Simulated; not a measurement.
Trial inputs on AuCN

All trials start from this input:

```yaml
crystal:
  lattice:
    - [3.661579871, 0.0, 0.0]
    - [-1.8307899355, 3.1710211862, 0.0]
    - [0.0, 0.0, 5.113458]
  atoms:
    - { symbol: C, position: [0.0, 0.0, 0.39928] }
    - { symbol: Au, position: [0.0, 0.0, 0.019144] }
    - { symbol: "N", position: [0.0, 0.0, 0.627577] }
basis:
  ecutwfc: 420
kpoints:
  mp_grid: { grid: [6, 6, 4] }
hamiltonian:
  xc: pbe
scf:
  occupations: { method: gaussian, width: 0.1 }
output:
  forces: true
  stress: true
  eigenvalues: true
```

Command:

```bash
dft run input.yaml --threads 1 --pin off --max-ram 1331MiB --backend cpu --events-out ev --progress --plain --runs-dir out
```

The run converges in 7 SCF iterations on 21 irreducible k-points: pressure -0.92 GPa, largest force 0.195 eV/Å, gap on the sampled k-points 1.85 eV.

Settings here are deliberately varied, not converged. Each trial's input is given as a difference from the reference's; energies are extrapolated to zero smearing where there is one, and pressure is positive in compression.

Problem. Trial 1:

```diff
 basis:
-  ecutwfc: 420
+  ecutwfc: 270
 scf:
-  occupations: { method: gaussian, width: 0.1 }
+  occupations: { method: fixed }
+  max_iter: 100
```

What does the program give?

Solution. The run converges in 8 SCF iterations on 21 irreducible k-points: energy 485 meV per atom above the reference, pressure -1.10 GPa, largest force 0.169 eV/Å, gap on the sampled k-points 1.87 eV. It warns that the cutoff lies under the recommended one, 420 eV for these potentials.

Problem. Trial 2:

```diff
 basis:
-  ecutwfc: 420
+  ecutwfc: 260
 kpoints:
-  mp_grid: { grid: [6, 6, 4] }
+  mp_grid: { kspacing: 0.69 }
 hamiltonian:
-  xc: pbe
+  xc: lda
 scf:
-  occupations: { method: gaussian, width: 0.1 }
+  occupations: { method: tetrahedron_uncorrected }
+  convergence: { dr2_threshold: "1e-11 eV" }
```

What happens?

Solution. The run converges in 10 SCF iterations on 6 irreducible k-points: pressure -6.95 GPa, largest force 0.945 eV/Å, gap on the sampled k-points 2.94 eV. It warns that the printed bands weren't solved further after the SCF; that the cutoff lies under the recommended one, 420 eV for these potentials.

Problem. Trial 3 (origin moved):

```diff
 crystal:
   atoms:
-    - { symbol: C, position: [0.0, 0.0, 0.39928] }
-    - { symbol: Au, position: [0.0, 0.0, 0.019144] }
-    - { symbol: "N", position: [0.0, 0.0, 0.627577] }
+    - { symbol: C, position: [0.393, 0.818, 0.95928] }
+    - { symbol: Au, position: [0.393, 0.818, 0.579144] }
+    - { symbol: "N", position: [0.393, 0.818, 1.187577] }
 basis:
-  ecutwfc: 420
+  ecutrho_ratio: 3
 kpoints:
-  mp_grid: { grid: [6, 6, 4] }
+  mp_grid: { kspacing: 0.76 }
 hamiltonian:
-  xc: pbe
+  xc: lda
+  dispersion: d3bjatm
 scf:
-  occupations: { method: gaussian, width: 0.1 }
+  occupations: { method: gaussian, width: "0.02 Ry" }
+  max_iter: 30
+  convergence: { dr2_threshold: "1e-4 eV" }
```

What does the program give?

Solution. The run converges in 6 SCF iterations on 6 irreducible k-points: pressure -8.07 GPa, largest force 0.926 eV/Å, gap on the sampled k-points 2.92 eV. It warns that the density cutoff lies under the recommended one; that the dispersion damping is borrowed from another functional; that the SCF threshold is loose for the forces; that the SCF threshold is loose for the stress.

Problem. Trial 4:

```diff
 hamiltonian:
-  xc: pbe
+  xc: lda
+  hubbard: { sites: [{ species: Au, l: d, u_eff: 3.8 }] }
 output:
+  efg: {}
```

What does the program give?

Solution. The run converges in 9 SCF iterations on 21 irreducible k-points: pressure -4.56 GPa, largest force 1.235 eV/Å, gap on the sampled k-points 2.13 eV. It warns that field gradients leave spin–orbit coupling out. Under a U the state reached may not be the lowest.

Problem. Trial 5:

```diff
 basis:
-  ecutwfc: 420
+  ecutwfc: "23 Ha"
+  ecutrho_ratio: 3
 kpoints:
-  mp_grid: { grid: [6, 6, 4] }
+  mp_grid: { kspacing: 0.72 }
```

What happens?

Solution. The run converges in 8 SCF iterations on 6 irreducible k-points: energy 16.3 meV per atom above the reference, pressure -1.02 GPa, largest force 0.911 eV/Å, gap on the sampled k-points 2.97 eV.

Problem. Trial 6:

```diff
 kpoints:
-  mp_grid: { grid: [6, 6, 4] }
+  mp_grid: { grid: [3, 3, 2], shift: [0, 0, 0.5] }
 hamiltonian:
+  hubbard: { sites: [{ species: Au, l: d, u_eff: 2.6 }] }
 scf:
+  mixing: { algorithm: anderson }
+  initial_density: { chi_scale: 0, normalization: atom }
+  max_iter: 80
+  convergence: { dr2_threshold: "1e-6 eV" }
```

What happens?

Solution. The run converges in 9 SCF iterations on 3 irreducible k-points: pressure -0.87 GPa, largest force 0.349 eV/Å, gap on the sampled k-points 4.38 eV. It warns that the SCF threshold is loose for the forces; that the SCF threshold is loose for the stress.

Problem. Trial 7:

```diff
 kpoints:
-  mp_grid: { grid: [6, 6, 4] }
+  mp_grid: { grid: [3, 3, 2] }
 hamiltonian:
+  dispersion: d3bj
 scf:
+  max_iter: 80
+  convergence: { dr2_threshold: "1e-4 eV" }
```

How does this run end?

Solution. The run converges in 6 SCF iterations on 6 irreducible k-points: pressure -2.73 GPa, largest force 0.903 eV/Å, gap on the sampled k-points 2.97 eV. It warns that the SCF threshold is loose for the forces; that the SCF threshold is loose for the stress.

Problem. Trial 8:

```diff
 basis:
-  ecutwfc: 420
+  ecutwfc: 220
+  ecutrho_ratio: 5
+  precision: f64
 kpoints:
-  mp_grid: { grid: [6, 6, 4] }
+  mp_grid: { grid: [5, 2, 1], shift: [0.5, 0.5, 0.5] }
 hamiltonian:
+  hubbard: { sites: [{ species: Au, l: d, u: 5.8, j: 1.0 }] }
+  dispersion: d4
```

How does this run end?

Solution. The run converges in 9 SCF iterations on 5 irreducible k-points: pressure 8.62 GPa (unreliable at so low a cutoff), largest force 8.268 eV/Å (unreliable too), gap on the sampled k-points 3.99 eV. It warns that the cutoff lies under the recommended one, 420 eV for these potentials; that the mesh lowers the symmetry.

Wall-clock times with 3 atoms in the input: LDA single point, 1.4 s; PBE single point (3 runs), 1.9 to 2.6 s each; LDA+D3(BJ)+ATM single point, 2.1 s; PBE+D3(BJ) single point, 2.4 s; PBE+D4+U single point, 3.1 s; PBE+U single point, 3.6 s; LDA+U single point, 9.4 s. They ran on one thread (processor not recorded). Each time covers all that its run computed. The program was a development build.
